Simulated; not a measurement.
# BeS (F-43m) in the unnamed code: settings compared, part 2 of 3

The unnamed code. Earlier steps stand in the parts before.

## (4) Phonons, PBE+D4

File input.yaml:

```yaml
crystal:
  lattice:
    - [0.0, 2.425, 2.425]
    - [2.425, 0.0, 2.425]
    - [2.425, 2.425, 0.0]
  atoms:
    - { symbol: S, position: [0.75, 0.75, 0.75] }
    - { symbol: Be, position: [0.0, 0.0, 0.0] }
hamiltonian:
  xc: pbe
  pseudopotentials: { kind: paw, source: jth }
  dispersion: d4
kpoints:
  mp_grid: { grid: [6, 6, 6] }
scf:
  occupations: { method: fixed }
  lower_state_search: standard
phonons:
  method: dfpt
  dielectric: true
  rigid_motions: translations
  qmesh: [2, 2, 2]
  temperatures: { t_max: 1000, t_step: 100 }
  qpath:
    path:
      - [[0.0, 0.0, 0.0], [0.5, 0.0, 0.5], [0.5, 0.25, 0.75], [0.375, 0.375, 0.75], [0.0, 0.0, 0.0], [0.5, 0.5, 0.5], [0.625, 0.25, 0.625], [0.5, 0.25, 0.75], [0.5, 0.5, 0.5], [0.375, 0.375, 0.75]]
      - [[0.625, 0.25, 0.625], [0.5, 0.0, 0.5]]
    npoints: 8
```

Potentials or basis: JTH PAW.

On the command line:

```console
dft run input.yaml --threads 1 --pin off --max-ram 2560MiB --backend cpu --events-out ev --progress --plain --runs-dir out
```

Standard output:

```text
Warning: the checks of this S dataset prove no rule for summing its radial tables, as where they were carried onto another mesh than they were made on, and Gregory's rule is taken, under which a leading mesh point left out moves its sums only by what lay on the interval it spanned. That does not make them correct, and they differ from Quantum ESPRESSO's on this file; a re-export a fraction of a mesh step off can move them. hamiltonian.pseudopotentials.radial_quadrature: simpson_from_first_knot sums it by `pw.x`'s rule; on a PAW file no value gives `pw.x`'s numbers. What more to know: hamiltonian.pseudopotentials.radial_quadrature, in the input reference
Warning: the checks of this Be dataset prove no rule for summing its radial tables, as where they were carried onto another mesh than they were made on, and Gregory's rule is taken, under which a leading mesh point left out moves its sums only by what lay on the interval it spanned. That does not make them correct, and they differ from Quantum ESPRESSO's on this file; a re-export a fraction of a mesh step off can move them. hamiltonian.pseudopotentials.radial_quadrature: simpson_from_first_knot sums it by `pw.x`'s rule; on a PAW file no value gives `pw.x`'s numbers. What more to know: hamiltonian.pseudopotentials.radial_quadrature, in the input reference
Warning: phonons: the dynamical matrix that this run interpolates holds no multipole term above the dipole-dipole one, and a site of this crystal is no centre of inversion, so its interpolated transverse optical and acoustic branches and sound speeds can stay off near Gamma, and the density of states and the thermodynamics with them. What a run solves at a wave vector of phonons.qpoints, Gamma apart, where the deck admits one, is free of this, and under fd what a larger phonons.supercell samples
Warning: RAYON_NUM_THREADS=1 ignored (pool sized by the plan → 1); use --threads N
Engine: dft, aarch64-unknown-linux-gnu
Pseudopotentials: kind: paw
Pseudopotential: S, paw, valence charge 6, recommended cutoff 780 eV (normal), S.paw
Pseudopotential: Be, paw, valence charge 4, recommended cutoff 1080 eV (normal), Be.paw
Functional definition: PBE
  parameter kappa = 0.804
  parameter beta = 0.06672455060314922
  exchange = pbe_x(kappa = kappa, mu = beta*pi^2/3)
  correlation = pbe_c(beta = beta)
Crystal: 2 atoms, lattice volume = 28.521 Å³
Basis set: ecut = 1080 eV, 2277 PW (Γ), exchange–correlation on 96×96×96 points (8 copies of the dense FFT grid, shifted against one another)
Bands: 9, of which v1, the nominal top of the filled ones, is band 5 counted from 1 (4 counted from 0)
Symmetry: 24 space group operations
k-points: 46 of 216 (irreducible under 4 space group operations, time reversal used)
Non-local potential: S, projectors of the file, l = 0: 2, l = 1: 2
Non-local potential: Be, projectors of the file, l = 0: 2, l = 1: 2
PAW form: soft (Blöchl's): semilocal exchange-correlation on the pseudo side does not see the compensation charge
PAW one-centre angular grid: S, 110 points (default); XC on 64 Gauss nodes
PAW one-centre angular grid: Be, 110 points (default); XC on 64 Gauss nodes
Initial density: superposition of atomic densities (chi_scale 0.1, normalization cell, long waves kept (reshape's long-wave potential 0.00 eV rms))
Initial wavefunctions: pseudopotential atomic-orbital guess
Functional: x = pbe(κ = 0.804, μ = 0.2195149727645171), c = pbe(β = 0.06672455060314922)
SCF iter   1: F=—  HF=-1306.810707 eV  |F-HF|=—  |Δ(HF+E_count)|=         —  Δρ=6.75e-2  dr2=8.84e-1  ethr=3.10e-3  ⟨swp⟩=6.8  Hψ=3283  notcnv=0  defer=74
preconditioner: auto → none  [insulator: Δε(μ)=3.061 eV  Ē_g=12.703 eV  n_scr=8 (ndim 8)  ℏωp=19.7 eV  f_vac=0.003  ε∞_Penn≈3.4]
SCF iter   2: F=—  HF=-1306.544953 eV  |F-HF|=—  |Δ(HF+E_count)|=   2.66e-1  Δρ=3.00e-2  dr2=1.26e-1  ethr=3.10e-3  ⟨swp⟩=3.1  Hψ=1074  notcnv=0  defer=80
SCF iter   3: F=—  HF=-1306.515743 eV  |F-HF|=—  |Δ(HF+E_count)|=   2.92e-2  Δρ=5.58e-3  dr2=5.58e-3  ethr=1.26e-3  ⟨swp⟩=3.0  Hψ=705  notcnv=0  defer=81
SCF iter   4: F=—  HF=-1306.514806 eV  |F-HF|=—  |Δ(HF+E_count)|=   9.37e-4  Δρ=1.25e-3  dr2=2.20e-4  ethr=5.58e-5  ⟨swp⟩=3.3  Hψ=771  notcnv=0  defer=83
SCF iter   5: F=—  HF=-1306.514910 eV  |F-HF|=—  |Δ(HF+E_count)|=   1.03e-4  Δρ=1.40e-4  dr2=2.62e-6  ethr=2.20e-6  ⟨swp⟩=2.2  Hψ=698  notcnv=0  defer=83
SCF iter   6: F=—  HF=-1306.514916 eV  |F-HF|=—  |Δ(HF+E_count)|=   6.02e-6  Δρ=1.35e-5  dr2=6.98e-8  ethr=2.62e-8  ⟨swp⟩=2.8  Hψ=667  notcnv=0  defer=83
SCF iter   7: F=—  HF=-1306.514921 eV  |F-HF|=—  |Δ(HF+E_count)|=   5.33e-6  Δρ=1.19e-6  dr2=3.47e-10  ethr=6.98e-10  ⟨swp⟩=2.1  Hψ=608  notcnv=0  defer=82
SCF iter   8: F=-1306.514921 eV  HF=-1306.514921 eV  |F-HF|=3.37e-11  |Δ(HF+E_count)|=  7.86e-10  Δρ=4.37e-7  dr2=5.02e-11  ethr=1.00e-12  ⟨swp⟩=15.9  Hψ=5229  notcnv=0
SCF 1 converged in 8 iterations: F = -1306.514921 eV  dr2 = 5.02e-11
NSCF: frozen V_eff on 2 k-points
DFPT response loops at Γ: preconditioner auto → none (the input reference at scf.mixing.eps_inf says where Resta's filter doesn't serve); β = 0.50; Broyden in place of MSR1
── the response to a field inside a basis, on 6×6×6 k-points: an SCF that follows is theirs, and a resumed run solves both again ──
Bands: 6, of which v1, the nominal top of the filled ones, is band 5 counted from 1 (4 counted from 0)
[... 40 lines left out ...]
  k-point 1: bands = ["-93.3214", "-7.6425", "3.8501", "5.4131", "5.4131", "11.3108", "11.9506", "11.9506", "13.5912"]
  k-point 2: bands = ["-93.3214", "-6.8677", "1.1807", "4.9101", "4.9101", "11.2371", "12.3724", "12.3724", "16.1338"]
  k-point 45: bands = ["-93.3213", "-5.9142", "0.8774", "2.2984", "3.3541", "11.9027", "12.7454", "15.1625", "15.9659"]
--- Phonons (Γ-DFPT): 2 representative perturbations + reference, on 46 of 216 k-points (Σ response iterations 9) ---
  k mesh reduced under 4 symmetry operations, with k and −k counted as one. Each operation leaves every solved perturbation unchanged. A smaller set is not considered because the run solves the response to a homogeneous field
  ASR residual: 3.822e-4 → 0.000e0 eV/Å²; symmetrization residual: 1.778e-6 eV/Å²
  pairwise dispersion correction: d4 (s6 = 1.0, s8 = 0.95948085, s9 = 1.0, a1 = 0.38574991, a2_bohr = 4.80688534), with the weights of each atom's references fixed at the reference crystal's, and the forces and stress that the weights' published response gives there kept as a pressure on the atom's counted neighbours (hamiltonian.dispersion)
  ASR residual per site (eV/Å²): 3.82e-4 3.42e-5
  Γ frequencies (cm⁻¹): 0.00 0.00 0.00 568.67 568.67 568.67
  ε∞ (high-frequency dielectric tensor):
        5.276355     0.000000    -0.000000
        0.000000     5.276355     0.000000
       -0.000000     0.000000     5.276355
  ε⁰ (static dielectric tensor: ions relaxed, cell fixed):
        7.230296     0.000000    -0.000000
        0.000000     7.230296     0.000000
       -0.000000     0.000000     7.230296
  ε⁰ − ε∞ (ionic part):
        1.953941     0.000000    -0.000000
        0.000000     1.953941     0.000000
       -0.000000     0.000000     1.953941
  softest optical mode at Γ: 568.67 cm⁻¹; the repairs (sum rule, projections) moved no ω² at Γ by more than (1.89 cm⁻¹)²
  Born effective charges Z* (e; rows j = field, columns β = displacement):
    site 0:
        -1.60514    0.00000    0.00000
        -0.00000   -1.60514   -0.00000
         0.00000   -0.00000   -1.60514
    site 1:
         1.60514   -0.00000   -0.00000
         0.00000    1.60514    0.00000
        -0.00000    0.00000    1.60514
  Z* charge neutrality: 2.925e-4 e pre-enforcement
  solved inside a basis spanned on kpoints, on 6×6×6 k-points, its susceptibility summed on 10×10×10: ε∞ is read to err by 1.3e-2, Z* by 6.5e-3 e (field_mesh: kpoints solves on kpoints); Z* is corrected for what the basis lacks
  optical modes at Γ without the LO–TO term, one row a degenerate level:
      ω (cm⁻¹)  modes    IR ((D/Å)²/amu)
        568.67      3            25.3492
  optical modes at Γ + LO–TO along q̂ = [1.0000, 0.0000, 0.0000]:
      ω (cm⁻¹)  modes    IR ((D/Å)²/amu)
        568.67      2            16.8995
        665.69      1             8.4497
  optical modes at Γ + LO–TO along q̂ = [0.0000, 1.0000, 0.0000]:
      ω (cm⁻¹)  modes    IR ((D/Å)²/amu)
        568.67      2            16.8995
        665.69      1             8.4497
  optical modes at Γ + LO–TO along q̂ = [0.0000, 0.0000, 1.0000]:
      ω (cm⁻¹)  modes    IR ((D/Å)²/amu)
        568.67      2            16.8995
        665.69      1             8.4497
--- Phonons (arbitrary-q DFPT): 3 irreducible q on the 2×2×2 mesh ---
  q = [0.0000, 0.0000, 0.0000] (star 1, of the zone-centre solve; hermiticity 4.25e-7, symmetrization 3.27e-14): -0.00 -0.00 0.00 568.67 568.67 568.67
  q = [0.0000, 0.0000, -0.5000] (star 4, 2 solved perturbations on 68 of 216 k-point pairs; hermiticity 2.71e-7, symmetrization 1.25e-13): 165.24 165.24 373.54 548.96 548.96 613.86
  q = [0.0000, -0.5000, -0.5000] (star 3, 4 solved perturbations in 152 linear systems a pass and spin channel, the states on 46 of 216 k-point pairs; hermiticity 1.42e-7, symmetrization 7.52e-14): 234.67 234.67 375.12 513.02 513.02 659.74
  sum rule: each row above includes the acoustic sum rule's correction from the zone centre's row sums; it moved no ω² by more than (1.80 cm⁻¹)²
  mesh force constants: q→R imaginary residual 2.98e-17; ASR residual 3.822e-4 → 0.000e0 eV/Å²; symmetrization residual 7.105e-15 eV/Å²
  interpolated dispersion: 83 rows × 6 modes
  density of states and harmonic sums: on the 22×22×22 q-mesh, interpolated from the force constants of a 2×2×2 supercell (with the dipole–dipole term)
  largest difference from the sums on the solved wave vectors: F 4.56e-2 eV, S 7.81e-5 and C_V 3.21e-5 eV/K
  zero-point energy: 0.151178 eV/cell   skipped modes (ω ≤ 0): 3   left out of the sums: 4.70e-5 of the cell's modes: C_V's classical limit lies that fraction below 3 k_B per atom; for a crystal, a wire or a layer, F and S can be off by more, and a phonons.interpolated_qmesh denser along its periods is the remedy for the sampling
```

Run time: 93 s. Hardware: 1 thread of Arm Neoverse V1, shared host; peak memory 0.67 GiB.

Results:

| Quantity | Value |
| --- | --- |
| Free energy | -1306.5149 eV |
| Band gap on the k mesh | 3.11 eV, indirect (least direct gap 5.65 eV) |
| Electronic dielectric tensor (diagonal) | 5.28 |
| Born charges (mean of the diagonal) | S -1.61; Be +1.61 e |
| Highest phonon frequency, LO-TO splitting left out | 660 cm⁻¹ |
| Static dielectric tensor (diagonal) | 7.23 |

Levels at points of the mesh, in eV from the valence-band top:
| k point | band 3 | band 4 | band 5 | band 6 | band 7 | band 8 |
| --- | --- | --- | --- | --- | --- | --- |
| (0.00, 0.00, 0.00) | 0.00 | 0.00 | 0.00 | 5.65 | 5.65 | 5.65 |
| (0.00, 0.00, -0.50) | -5.79 | -1.03 | -1.03 | 5.46 | 6.53 | 6.53 |
| (0.00, -0.50, -0.50) | -5.02 | -2.64 | -2.64 | 3.11 | 4.90 | 12.73 |
| (-0.50, 0.00, 0.00) | -5.79 | -1.03 | -1.03 | 5.46 | 6.53 | 6.53 |
| (-0.50, 0.00, -0.50) | -5.02 | -2.64 | -2.64 | 3.11 | 4.90 | 12.73 |

Phonon frequencies in cm⁻¹ (negative: imaginary):
```csv
q point,frequencies
"(0.000, 0.000, 0.000)",0 0 0 569 569 569
"(0.000, 0.000, -0.500)",165 165 374 549 549 614
"(0.000, -0.500, -0.500)",235 235 375 513 513 660
```

Electronic dielectric tensor:
```
5.28 0.00 0.00
0.00 5.28 0.00
0.00 0.00 5.28
```

Born effective charge tensors (e):
atom 1, S
```
-1.61  0.00  0.00
 0.00 -1.61  0.00
 0.00  0.00 -1.61
```
atom 2, Be
```
1.61 0.00 0.00
0.00 1.61 0.00
0.00 0.00 1.61
```

Static dielectric tensor, electrons and zone-centre modes:
```
7.23 0.00 0.00
0.00 7.23 0.00
0.00 0.00 7.23
```

Caveat: the q mesh is small, so phonon branches between its points and thermal values are rough. A k mesh can miss the band edges.

[end of part 2 of 3]
